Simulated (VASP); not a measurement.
**SmB2 under changes of volume**

One of the cells (13.194 Å³/atom); the others are scaled copies at fixed shape and fractional positions:

```
Sm B
1.0
     3.35623    0.00000    0.00000
    -1.67811    2.90658    0.00000
     0.00000    0.00000    4.05748
Sm B
1 2
Direct
  0.00000 0.00000 0.00000
  0.66667 0.33333 0.50000
  0.33333 0.66667 0.50000
```

The cell comes from a database or a generator and needn't be the stable form of this composition.

* Program: VASP 6.6.1
* Functional: PBE
* Potentials or basis: VASP PAW PBE potentials, release 64 (Sm, B)
* Cutoff: 520 eV
* k mesh: 9 × 9 × 7
* Occupations: fermi-dirac, width 0.05 eV
* Spin: collinear spin, ferromagnetic start
* Starting moments: [5.0, 0.0, 0.0] μB

```csv
volume (Å³/atom),energy over the lowest point (meV/atom),pressure (GPa),moment (μB per cell)
12.159,8.70,5.5,5.69
12.418,?,?,?
12.676,0.00,-0.2,5.75
13.194,8.01,-4.8,5.81
13.452,17.34,-6.9,5.83
13.711,29.80,-8.7,5.85
```

Task: What does the run at 12.418 Å³/atom give?

Result: Energy over the lowest point 2.05 meV/atom; pressure 2.6 GPa; moment 5.72 μB per cell.

Worked out: A Birch-Murnaghan fit of order 3 (a polynomial in V^(-2/3)) to the other rows has its minimum at 12.67 Å³/atom with B0 = V·E''(V) = 127 GPa and B' = 3.7 at fixed shape and positions, which overstates the stiffness. It gives 2.05 meV/atom at 12.418 Å³/atom, against the run's 2.05, and -dE/dV = 2.6 GPa, against 2.6. A straight line through the other rows of the moment, of slope 0.105 μB per Å³/atom, gives 5.72 μB, against the run's 5.72.

Energies are extrapolated to zero smearing.

Caveats: the magnetic or orbital state may not be the lowest; without U or exact exchange the f levels are misplaced, which can close gaps and shift moments and volumes.

Cost: 6 timed runs behind this (PBE equation of state; inputs of 3 atoms) took 2.6 to 3.9 min of wall time each (median 3.6 min), on one MPI rank of AMD EPYC 9R45 (Zen 5). Launch command: `mpirun -np 1 vasp_std > vasp.out`. The hosts were shared, so the times are rough.
